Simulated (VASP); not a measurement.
Wanted: the native input for a VASP 6.6.1 run.

```yaml
Task: single point
Functional: PBE
Potentials_or_basis: VASP PAW PBE potentials, release 64 (Re, Cs_sv, F)
Cutoff: 520 eV
k_mesh: 5 × 5 × 5
Occupations: fermi-dirac, width 0.05 eV
Spin: no spin polarisation
Further_INCAR_settings: ALGO = Normal; EDIFF = 1e-07; NBANDS = 39
```

The structure of CsReF6 lies in POSCAR:

```
CsReF6
1.0
    3.9265000000      2.2669658320      2.7133333333
   -3.9265000000      2.2669658320      2.7133333333
    0.0000000000     -4.5339316639      2.7133333333
Re Cs F
1 1 6
Direct
    0.0000000000      0.0000000000      0.0000000000
    0.5000000000      0.5000000000      0.5000000000
    0.0799000000      0.7095000000      0.8074000000
    0.7095000000      0.8074000000      0.0799000000
    0.8074000000      0.0799000000      0.7095000000
    0.9201000000      0.2905000000      0.1926000000
    0.2905000000      0.1926000000      0.9201000000
    0.1926000000      0.9201000000      0.2905000000
```

One way to write it, as run:

INCAR

```
SYSTEM = CsReF6
PREC = Accurate
ENCUT = 520
EDIFF = 1E-7
ISMEAR = -1
SIGMA = 0.05
LREAL = .FALSE.
LASPH = .TRUE.
NELM = 100
ALGO = Normal
ISIF = 2
LWAVE = .FALSE.
LCHARG = .FALSE.
GGA = PE
NBANDS = 39
```

KPOINTS

```
regular mesh
0
G
  5 5 5
  0 0 0
```

Potentials or basis: VASP PAW PBE potentials, release 64 (Re, Cs_sv, F).

Command:

```console
$ cat potpaw_PBE.64/Re/POTCAR potpaw_PBE.64/Cs_sv/POTCAR potpaw_PBE.64/F/POTCAR > POTCAR
$ mpirun -np 1 vasp_std > vasp.out
```

It gave:

```
Pressure               : 8.9 GPa
Largest force          : 1.952 eV/Å
Band gap on the k mesh : none (metal or under the smearing width)
```

Caveat: forces of over 1 eV/Å show positions far from the minimum, so gaps and moduli don't describe the material at rest.

Wall time 5.2 min on 1 thread of Intel(R) Xeon(R) Platinum 8175M CPU @ 2.50GHz (Skylake/Cascade Lake) (shared host), peak memory 0.3 GiB.
